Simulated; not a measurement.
# AlGaN2: the cost of one run

Computed with an electronic-structure code (DFT PBE, scalar-relativistic, plane waves, PAW, unless a step's input says otherwise).

1 further run of the same task is left out (set aside as unsound or not needed).

### Step 1. The starting structure

The structure is trigonal, space group P3m1 (No. 156). Conventional cell: a = 3.172 Å, b = 3.172 Å, c = 5.143 Å, α = 90.00°, β = 90.00°, γ = 120.00°. Al (site symmetry 3m) has 4 N at 1.91 to 1.92 Å as nearest neighbours. Ga (site symmetry 3m) has 4 N at 1.95 to 1.98 Å as nearest neighbours. N (site symmetry 3m) is surrounded by 3 Al at 1.92 Å and 1 Ga at 1.98 Å. N (site symmetry 3m) is surrounded by 1 Al at 1.91 Å and 3 Ga at 1.95 Å.

As a file:

```cif
data_structure
_symmetry_space_group_name_H-M 'P 1'
_symmetry_Int_Tables_number 1
_cell_length_a 3.1720
_cell_length_b 3.1720
_cell_length_c 5.1427
_cell_angle_alpha 90.000
_cell_angle_beta 90.000
_cell_angle_gamma 120.000
_cell_volume 44.81
loop_
_atom_site_label
_atom_site_type_symbol
_atom_site_fract_x
_atom_site_fract_y
_atom_site_fract_z
_atom_site_occupancy
Al1 Al 0.00000 0.00000 0.99926 1
Ga1 Ga 0.66667 0.33333 0.49725 1
N1 N 0.66667 0.33333 0.11166 1
N2 N 0.00000 0.00000 0.62823 1
```

It goes back to an entry of the Materials Project, which need not be the stable form.

It is the result of an earlier relaxation at this level (volume 11.20 Å³/atom; gap on the mesh: 2.69 eV).

### Step 2. The grid

The energy is mapped over a normal mode and a strain (zone-centre modes of the cell shown) (x along [1 0 0], y along [1 2 0], z along [0 0 1] of the conventional cell).

- amplitude of mode 4 (182 cm⁻¹), largest displacement in the unstrained cell: 5 values from −0.290 to 0.290 Å
- equal normal strain along x, y and z: 5 values from −2.50 to 2.50 %

Nothing else is relaxed (the pattern is fixed in fractional coordinates). Energies count from the relaxed high-symmetry cell. Points are written as (first, second).

The modes come from a phonon run on the reference cell, made beforehand.

The patterns, per unit of each coordinate (Å):

```tsv
atom	x1	y1	z1
Al1	1.000	0.000	0.000
Ga2	-0.508	0.000	0.000
N3	0.934	0.000	0.000
N4	-0.332	0.000	0.000
```

### Step 3. The run at (−0.290 Å, −2.50 %)

Contents of input.yaml:

```yaml
crystal:
  lattice:
    - [3.0926960843, 0.0, 0.0]
    - [-1.5463480421, 2.6783533752, 0.0]
    - [0.0, 0.0, 5.0141732879]
  atoms:
    - { symbol: Al, position: [-0.0914250842, 0.0, 0.9992634812] }
    - { symbol: Ga, position: [0.7131118733, 0.3333333333, 0.4972485669] }
    - { symbol: "N", position: [0.5812421239, 0.3333333333, 0.1116591392] }
    - { symbol: "N", position: [0.0303442459, 0.0, 0.6282288226] }
basis:
  ecutwfc: 520.0
kpoints:
  mp_grid: { grid: [9, 9, 6] }
hamiltonian:
  xc: pbe
  pseudopotentials: { kind: paw, paw: { folder: soft_1 } }
scf:
  occupations: { method: gaussian, width: 0.05 }
output:
  forces: true
  stress: true
  eigenvalues: true
```

On the command line:

```console
dft run input.yaml --threads 1 --pin off --max-ram 2048MiB --backend cpu --events-out ev --progress --plain --runs-dir out
```

Q: Estimate wall time and peak memory on 1 thread of Intel Xeon Platinum 8259CL at 2.50GHz (Skylake/Cascade Lake), shared host.

About 21 s, with a peak of 0.57 GiB.
